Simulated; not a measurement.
## Where the states of Eu lie

```cif
data_structure
_symmetry_space_group_name_H-M 'Cmcm'
_symmetry_Int_Tables_number 63
_cell_length_a 3.9941
_cell_length_b 6.9594
_cell_length_c 6.3407
_cell_angle_alpha 90.000
_cell_angle_beta 90.000
_cell_angle_gamma 90.000
_cell_volume 176.25
loop_
_atom_site_label
_atom_site_type_symbol
_atom_site_symmetry_multiplicity
_atom_site_Wyckoff_symbol
_atom_site_fract_x
_atom_site_fract_y
_atom_site_fract_z
_atom_site_occupancy
Eu1 Eu 4 c 0.00000 0.16313 0.25000 1
```

The runs use the primitive cell with vectors (1.997, -3.480, 0.000), (1.997, 3.480, 0.000), (0.000, 0.000, 6.341) Å, to which the k mesh refers.

It takes space group Cmcm (No. 63, orthorhombic). The conventional cell has a = 3.994 Å, b = 6.959 Å, c = 6.341 Å, α = 90.00°, β = 90.00°, γ = 90.00°. Eu (site symmetry m2m) has 12 Eu at 3.90 to 4.01 Å as nearest neighbours.

Structure from Materials Project entry mp-21462 (possibly hypothetical), not relaxed further.

Semilocal functionals without a Hubbard term describe localised f shells poorly; where the shell is localised, the real material differs.

The magnetic state is the one reached from the start moments; no search over orders was made, so it needn't be the ground state.

Spin–orbit coupling is left out, though it moves levels of the heavy atoms by tenths of an eV or more.

The calculation used DFT, r2SCAN, all-electron LAPW, scalar-relativistic.

Numerical set-up: a Γ-centred 12×12×7 k mesh, Fermi–Dirac smearing of 0.05 eV, basis error target 0.5 meV/atom, spin-polarised from start moments Eu1 7, Eu2 7 μB, ending with a cell moment of 16.36 μB.

States per eV and cell, averaged over 0.4 eV, from -5.0 to 1.2 eV, with energies (bin centres) from the Fermi level; empty bins are left out. The partial columns, the largest 3 alone, are projections on Löwdin-orthogonalised atomic shells (those that the program's projection atoms carry: the occupied ones and, for some elements, an empty d or f shell; other empty shells have no column), summed over atoms of an element and both spins. Weights on diffuse s and p shells depend on that basis and aren't pure angular character.

```csv
E (eV),spin-up,spin-down,Eu 4f,Eu 5d,Eu 6s
-4.9,0.03,0.00,0.00,0.00,0.03
-4.5,0.11,0.00,0.00,0.00,0.10
-4.1,0.17,0.00,0.00,0.01,0.15
-3.7,0.23,0.00,0.00,0.03,0.19
-3.3,0.28,0.00,0.00,0.06,0.21
-2.9,0.37,0.00,0.00,0.11,0.24
-2.5,0.50,0.05,0.00,0.21,0.31
-2.1,0.81,0.13,0.01,0.48,0.41
-1.7,0.88,0.20,0.03,0.63,0.38
-1.3,1.06,0.25,0.10,0.83,0.33
-0.9,3.44,0.34,1.83,1.57,0.30
-0.5,32.97,0.49,31.52,1.46,0.33
-0.1,2.68,0.87,1.03,1.96,0.36
0.3,1.00,1.15,0.18,1.60,0.27
0.7,0.98,1.25,0.08,1.87,0.15
1.1,2.19,0.84,0.10,2.58,0.13
```

(1) Which of the resolved shells contributes most within 0.3 eV of the Fermi level?

(2) Where is the centre of the filled Eu 4f states between -14 eV and the top of the filled states?

Answers

(1) Eu 5d, with 59 % of all states there; Eu 4f follows with 24 %.

(2) -0.55 eV from the Fermi level.

Timing: the run behind this (2 atoms in its input) needed 3.6 min of wall time on one thread (processor not recorded). Command: `dft run input.yaml --threads 1 --pin off --max-ram 3072MiB --backend cpu --events-out ev --progress --plain --runs-dir out`. The program was a development build.
